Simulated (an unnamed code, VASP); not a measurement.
# AlGaN2 in VASP and in the unnamed code

```
CELL_PARAMETERS angstrom
3.14258 0.00000 0.00000
0.00000 3.14258 0.00000
0.00000 0.00000 4.42321
ATOMIC_POSITIONS crystal
Al 0.50000 0.50000 0.50000
Ga 0.00000 0.00000 0.00000
N 0.50000 0.00000 0.73964
N 0.00000 0.50000 0.26036
```

The cell comes from a database or a generator and needn't be the stable form of this composition.

Alike in both runs: functional PBEsol; k mesh 8 × 8 × 6; occupations gaussian, width 0.02 eV; no spin polarisation.

The unnamed code relaxed the structure, and its values are those at the end. VASP's run is a single point on that final structure, the one shown.

|  | VASP | unnamed code |
| --- | --- | --- |
| version | VASP 6.6.1 | unnamed code |
| potentials or method | VASP PAW PBE potentials, release 64 (Al, Ga_d, N) | scalar-relativistic, plane waves, PAW |
| plane-wave cutoff (eV) | 520 | 420 |
| valence electrons in the cell | 26 | 26 |

|  | VASP | unnamed code | unnamed code less VASP |
| --- | --- | --- | --- |
| gap on the k mesh at the Fermi level (eV) | 2.79 | 2.78 | -0.018 |
| least direct gap on the mesh (eV) | 2.79 | 2.78 | -0.018 |
| pressure (GPa) | -0.1 | 0.0 | +0.11 |
| rms of the force components (eV/Å) | 0.004 | 0.000 | -0.0040 |

Caveats: the PAW data sets were made with another functional, which shifts forces and pressure a little (VASP). A k mesh can miss the band edges. A hybrid or GW would open this gap; PBEsol tends to underestimate it.

How long it took:

|  | VASP | unnamed code |
| --- | --- | --- |
| wall time | not given | 18 s |
| run on | 1 core | 1 thread |
| processor | Intel Xeon Platinum 8375C (Ice Lake) | Intel Xeon Platinum 8488C (Sapphire Rapids) |
| launch command | `mpirun -np 1 vasp_std > vasp.out` | `dft run input.yaml --threads 1 --pin off --max-ram 3072MiB --backend cpu --events-out ev --progress --plain --runs-dir out` |

Each time is that of a single run on a shared host, so it is rough. The unnamed code's time covers its whole relaxation, of 4 steps. The unnamed code was a development build. These times show the scale of the cost.
